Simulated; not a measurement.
## NbO: strain energy, fitted

NbO, Pm-3m, a = 4.217 Å. The structure is a Materials Project entry; whether it is the stable form wasn't checked. The program: r2SCAN, PAW, 500 eV, Γ-centred 8×8×8 mesh on 6 atoms, Gaussian smearing 0.10 eV; no spin polarisation. Series: uniaxial strain along a, with b, c and atoms relaxed; x is the strain in per cent. y is the free energy over the unstrained cell, V0 = 12.502 Å³/atom.

| x (%) | y (meV/atom) |
| --- | --- |
| -3.0 | 20.57 |
| -2.0 | 8.79 |
| -1.0 | 2.12 |
| 0.0 | 0.00 |
| 1.0 | ? |
| 2.0 | 7.51 |
| 3.0 | 16.20 |

Task: Fit y = c2 x² + c3 x³ to the other rows, turn c2 into a modulus, and predict the missing energy.

Result: Least squares on the rows shown. y = 2.0419 x² − 0.080849 x³. In eV per unit strain² c2 is 20.42; this is Young's modulus along the axis (E = ½ Y V0 ε²): 2 × 20.42 × 160.2 / (12.502) = 523 GPa. At x = 1.0 the fit asked for gives 1.96 meV/atom. The run gave 1.95 meV/atom, so the fit is 0.01 meV/atom too high, within the rms miss on the fitted rows (0.01 meV/atom).

The cell has an odd number of electrons and ran without spin polarisation, so a magnetic or disproportionated state may lie lower.

Cost: 7 runs of about 4 core-minutes in all, on Intel Xeon 6975P-C (Granite Rapids) (shared hosts).